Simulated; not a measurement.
# A plane-wave run on BRh2

Input file of the program:

```yaml
crystal:
  lattice:
    - [5.477195, 0.0, 0.0]
    - [0.0, 4.022, 0.0]
    - [0.0, 0.0, 7.518512]
  atoms:
    - { symbol: Rh, position: [0.167, 0.25, 0.577] }
    - { symbol: Rh, position: [0.333, 0.75, 0.077] }
    - { symbol: Rh, position: [0.667, 0.25, 0.923] }
    - { symbol: Rh, position: [0.833, 0.75, 0.423] }
    - { symbol: Rh, position: [0.026, 0.25, 0.2] }
    - { symbol: Rh, position: [0.474, 0.75, 0.7] }
    - { symbol: Rh, position: [0.526, 0.25, 0.3] }
    - { symbol: Rh, position: [0.974, 0.75, 0.8] }
    - { symbol: B, position: [0.73, 0.25, 0.6] }
    - { symbol: B, position: [0.77, 0.75, 0.1] }
    - { symbol: B, position: [0.23, 0.25, 0.9] }
    - { symbol: B, position: [0.27, 0.75, 0.4] }
  symmetry: { tolerance: 0.0003 }
kpoints:
  mp_grid: { grid: [6, 8, 5], shift: [0, 0, 0] }
  band_path:
    path:
      - [0.0, 0.0, 0.0]
      - [0.5, 0.0, 0.0]
      - [0.5, 0.5, 0.0]
      - [0.0, 0.5, 0.0]
      - [0.0, 0.0, 0.0]
      - [0.0, 0.0, 0.5]
      - [0.5, 0.0, 0.5]
      - [0.5, 0.5, 0.5]
      - [0.0, 0.5, 0.5]
      - [0.0, 0.0, 0.5]
      - [0.5, 0.0, 0.0]
    npoints: 6
magnetization:
  spin_polarized: false
scf:
  occupations: { method: fermi_dirac }
  lower_state_search: "off"
  max_iter: 200
hamiltonian:
  pseudopotentials: { kind: paw }
  xc: pbe
basis:
  ecutwfc: 420
  fft_grid_basis: typed
output:
  forces: true
  stress: true
  eigenvalues: true
  bader: true
  populations: true
  elf: true
  write_potential: true
  volumetric_format: npy
  dos:
    e_range: [-12, 8]
    de: 0.05
    projected: { site_lists: { B: [B], Rh: [Rh] } }
checkpoint:
  read: saved_state
```

Run as

```sh
dft run input.yaml --threads 1 --pin off --max-ram 2560MiB --backend cpu --events-out ev --progress --plain --runs-dir out
```

The saved state is an earlier solution for the same cell, perhaps on another mesh. 

Excerpt of what it printed:

```
Pseudopotentials: kind: paw
Pseudopotential: Rh, paw, valence charge 17, recommended cutoff 420 eV (normal), Rh.paw
Pseudopotential: B, paw, valence charge 3, recommended cutoff 420 eV (normal), B.paw
Functional definition: PBE
  exchange = pbe_x(kappa = kappa, mu = beta*pi^2/3)
  correlation = pbe_c(beta = beta)
Crystal: 12 atoms, lattice volume = 165.627 Å³
Basis set: ecut = 420 eV, 3239 PW (Γ), exchange–correlation on 80×54×108 points (8 copies of the dense FFT grid, shifted against one another)
Bands: 89, of which v1, the nominal top of the filled ones, is band 74 counted from 1 (73 counted from 0)
Symmetry: 8 space group operations
Space group: Pnma (ITA 62), of the structure as read, at distance tolerance 1.6e-3 Å
k-points: 60 of 240
Initial density: read from a saved state, or passed on in memory by an earlier SCF of this step, an earlier step, the calling program or the single point that the run made first
Functional: x = pbe(κ = 0.804, μ = 0.2195), c = pbe(β = 0.0667)
SCF iter   1: F=—  Δρ=1.92e-3  dr2=7.76e-4
SCF iter   2: F=—  Δρ=9.60e-4  dr2=1.89e-4
SCF iter   3: F=—  Δρ=1.06e-4  dr2=8.01e-6
SCF iter   4: F=—  Δρ=1.98e-5  dr2=4.61e-7
SCF iter   5: F=-51844.2775 eV  Δρ=6.25e-6  dr2=4.76e-8
SCF iter   6: F=-51844.2775 eV  Δρ=1.56e-6  dr2=2.66e-9
Free energy (F): -51844.2775 eV
Harris-Foulkes:  -51844.2775 eV  (|F-HF|=4.66e-10)
Internal energy: -51843.9007 eV  (E = F + TS)
E sigma→0 (E₀):  -51844.0891 eV
Entropy (-TS):   -0.3767 eV (-31.395 meV/atom)
Fermi energy:    15.7065 eV
--- Per-component energies (eV) ---
  E_band       = -1377.7944
  E_kinetic    = 4714.6224
  E_local      = -15913.4336  (includes V_loc(G=0)·N_el)
  E_nonlocal   = 2887.9116
  E_hartree    = 5731.5801
  E_xc         = -1878.9068
  E_vxc        = -2347.9748  (∫ρ·V_xc dr)
  E_paw        = -29010.3141  (= ΣΔE_a)
  E_vpaw       = -2182.0888  (= ΣTr[D̂ρ^β])
  E_aug_tail   = 0.0070  (compensation charges beyond the density's cutoff)
  E_ewald      = -18375.3673
  E_smearing   = -0.3767  (= −TS)
--- Forces (eV/Å), atoms counted from 1 ---
  atom   1  Rh    -0.8086     0.0000    -0.1176
  atom   2  Rh     0.8086     0.0000    -0.1176
  atom   3  Rh    -0.8086     0.0000     0.1176
  atom   4  Rh     0.8086     0.0000     0.1176
  atom   5  Rh    -0.5623     0.0000    -0.8474
  atom   6  Rh     0.5623     0.0000    -0.8474
  atom   7  Rh    -0.5623     0.0000     0.8474
  atom   8  Rh     0.5623     0.0000     0.8474
  atom   9  B      0.2907     0.0000    -0.0938
  atom  10  B     -0.2907     0.0000    -0.0938
  atom  11  B      0.2907     0.0000     0.0938
  atom  12  B     -0.2907     0.0000     0.0938
--- Stress (GPa, compression-positive) ---
      -30.9446       0.0000       0.0000
        0.0000     -32.9652       0.0000
        0.0000       0.0000     -36.2672
  P = ⅓ Tr σ = -33.3923 GPa (-333.923 kbar)
--- Löwdin populations: 12 sites ---
  site symbol       q [e]
     0     Rh     16.6265
     1     Rh     16.6265
     2     Rh     16.6265
     3     Rh     16.6265
     4     Rh     16.6482
     5     Rh     16.6482
     6     Rh     16.6482
     7     Rh     16.6482
     8      B      3.5774
     9      B      3.5774
    10      B      3.5774
    11      B      3.5774
  spilling = 0.0040 (of n_electrons = 148.0000)
--- Bader charges: 12 sites ---
  site symbol  charge [e]  shift [e]
     0     Rh     -0.0216     0.0001
     1     Rh     -0.0216     0.0001
     2     Rh     -0.0216     0.0001
     3     Rh     -0.0216     0.0001
     4     Rh      0.0478     0.0000
     5     Rh      0.0478     0.0000
     6     Rh      0.0477     0.0000
     7     Rh      0.0477     0.0000
     8      B     -0.0261     0.0001
     9      B     -0.0261     0.0001
    10      B     -0.0261     0.0001
    11      B     -0.0261     0.0001
```

Origin: a database entry at a rescaled volume. Caveats: many states at the Fermi level without spin polarisation, so a magnetic state may lie lower; atoms or cell far from equilibrium.

Time and hardware: the run behind this (12 atoms in its input) needed 3.3 min on one thread (processor not recorded). The program was a development build.
